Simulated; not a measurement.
This script drives the Python package of the program (0.2.0).

The script reads `albio3.extxyz`:
```text
5
Lattice="3.787194 0.0 0.0 0.0 3.787194 0.0 0.0 0.0 3.787194" Properties=species:S:1:pos:R:3 pbc="T T T"
Al    1.89359700    1.89359700    1.89359700
Bi    0.00000000    0.00000000    0.00000000
O     1.89359700    0.00000000    1.89359700
O     1.89359700    1.89359700    0.00000000
O     0.00000000    1.89359700    1.89359700
```

`eps.py`
```python
"""Response of AlBiO3 to an electric field."""

import dft
import numpy as np

cell = dft.Crystal.from_extxyz("albio3.extxyz")

# an insulator: whole occupations
job = cell.calculation()
job = job.functional("LDA")
job = job.basis(17 * dft.Ha)
job = job.kpoints(6).occupations("fixed")
job = job.dielectric()
outcome = job.run(threads=1, pin="off")
response = outcome.dielectric
eps = np.asarray(response.eps_inf)

values = np.linalg.eigvalsh(eps)
print("principal values of eps_inf:", np.round(values, 3))
print("refractive indices:", np.round(np.sqrt(values), 3))
for index, (site, z) in enumerate(zip(outcome.lattice.sites, response.zstar_e)):
    print("Born charge tensor of", site.symbol, index)
    print(np.round(z, 3) + 0.0)
print(f"charge neutrality missed by {response.zstar_sum_residual_pre_e:.4f} e before the sum rule")
```

It is started by `python eps.py`. How long does it take on 1 thread of Intel(R) Xeon(R) Platinum 8488C (Sapphire Rapids), with other jobs on the host, and how much memory does it need?

It took about 34 s, with a peak of 0.63 GiB, for 1 run of the engine.

```console
$ python eps.py
principal values of eps_inf: [8.319 8.319 8.319]
refractive indices: [2.884 2.884 2.884]
Born charge tensor of Al 0
[[2.891 0.    0.   ]
 [0.    2.891 0.   ]
 [0.    0.    2.891]]
Born charge tensor of Bi 1
[[6.29 0.   0.  ]
 [0.   6.29 0.  ]
 [0.   0.   6.29]]
Born charge tensor of O 2
[[-3.372  0.     0.   ]
 [ 0.    -2.438  0.   ]
 [ 0.     0.    -3.372]]
Born charge tensor of O 3
[[-3.372  0.     0.   ]
 [ 0.    -3.372  0.   ]
 [ 0.     0.    -2.438]]
Born charge tensor of O 4
[[-2.438  0.     0.   ]
 [ 0.    -3.372  0.   ]
 [ 0.     0.    -3.372]]
charge neutrality missed by 0.0012 e before the sum rule
```

Reading the output:
- Under fixed occupations the level called the Fermi level is the highest filled one on the SCF mesh; off the mesh a filled band can lie a little above it.
- Spin-orbit coupling, which matters for elements this heavy, is left out.
- This cell is a computed structure, which may not be the phase found in nature.
- This is the electronic (clamped-ion) response; a semilocal gap that is too small tends to raise it. The typed mesh is that of the SCF; the response is solved on denser meshes that the run picks.
